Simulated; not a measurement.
# MnHg: properties at the relaxed cell

The task here is to estimate one member of a computed series from the others.

Method: DFT PBEsol, scalar-relativistic, plane waves, PAW.

1 further run of the same task is left out (set aside as unsound or not needed).

### The structure to begin with

The structure is cubic, space group Pm-3m (No. 221). Conventional cell: a = 3.239 Å, b = 3.239 Å, c = 3.239 Å, α = 90.00°, β = 90.00°, γ = 90.00°. Around Mn (site symmetry m-3m) lie 8 Hg at 2.81 Å. Around Hg (site symmetry m-3m) lie 8 Mn at 2.81 Å.

Coordinates:

```
CELL_PARAMETERS angstrom
3.23942 0.00000 0.00000
0.00000 3.23942 0.00000
0.00000 0.00000 3.23942
ATOMIC_POSITIONS crystal
Mn 0.50000 0.50000 0.50000
Hg 0.00000 0.00000 0.00000
```

It is the result of an earlier relaxation at this level (volume 17.00 Å³/atom; gap on the mesh: none (metal), site moments up to 3.7 μB).

Set-up of the first run:

Input file input.yaml:

```yaml
crystal:
  lattice:
    - [3.2394204231, 0.0, 0.0]
    - [0.0, 3.2394204231, 0.0]
    - [0.0, 0.0, 3.2394204231]
  atoms:
    - { symbol: Mn, position: [0.5, 0.5, 0.5], spin: 4.04 }
    - { symbol: Hg, position: [0.0, 0.0, 0.0] }
basis:
  ecutwfc: 420
kpoints:
  mp_grid: { grid: [12, 12, 12] }
  band_path:
    path:
      - [[0.0, 0.0, 0.0], [0.0, 0.5, 0.0], [0.5, 0.5, 0.0], [0.0, 0.0, 0.0], [0.5, 0.5, 0.5], [0.0, 0.5, 0.0]]
      - [[0.5, 0.5, 0.5], [0.5, 0.5, 0.0]]
    npoints: 14
hamiltonian:
  xc: pbesol
scf:
  occupations: { method: gaussian, width: 0.1 }
  n_extra_bands: 6
output:
  forces: true
  stress: true
  eigenvalues: true
  populations: true
  dos: { projected: true, de: 0.02, nscf_kmesh: { grid: [18, 18, 18] } }
  bader: true
  write_density: true
  write_potential: true
  elf: true
  volumetric_format: npy
magnetization:
  spin_polarized: true
checkpoint:
  read: start.run
  write: ck
  compress: false
  write_wavefunctions: false
  write_every: 100000
```

Started as:

```
> dft run input.yaml --threads 1 --pin off --max-ram 2560MiB --backend cpu --events-out ev --progress --plain --runs-dir out
```

Among the steps run: Electronic structure at the relaxed geometry; Volume × 0.97; Point at V/V0 = 1.03; Volume × 0.94; Point at V/V0 = 1.06.

One of the session's tables, all rows but one given; the rest of the session is left out.

It belongs to the step «Equation of state». 

```
volume (Å³/atom)  energy above the lowest point (meV/atom)  pressure (GPa)  largest moment (μB)
          15.977                                      22.8            6.85                 3.50
          16.487                                       5.5            3.52                 3.62
          16.997                                       0.0            0.03                 3.67
          17.507                                         ?               ?                    ?
          18.017                                      13.9           -4.09                 3.85
```

**Question.** Estimate the row for volume (Å³/atom) = 17.507.

Worked estimate for «energy above the lowest point (meV/atom)». A straight line through the neighbours (16.997, 0.0) and (18.017, 13.9) gives 0.0 + (13.9 − 0.0) × (17.507 − 16.997) / (18.017 − 16.997) = 7.0; a parabola fitted to 3 rows on both sides gives 2.8.

The run gave: energy above the lowest point (meV/atom): 4.3; pressure (GPa): -2.38; largest moment (μB): 3.76. In «energy above the lowest point (meV/atom)» the line misses by +2.7 and the parabola by -1.5.

To keep in mind: The projections leave out shells that the potentials don't hold, such as empty d states. Warnings in the runs' records: stability check not made.

Cost: 6 of the runs behind this (inputs of 2 atoms) took 8.1 to 51 s of wall time each (median 9.4 s), on one thread of Arm Neoverse V1 or Arm Neoverse V2. For example: PBEsol single point (4 runs), 8.1 to 9.6 s each; PBEsol cell relaxation, 51 s. This isn't a like-for-like benchmark. The hosts were shared, so the times are rough. The program was a development build.
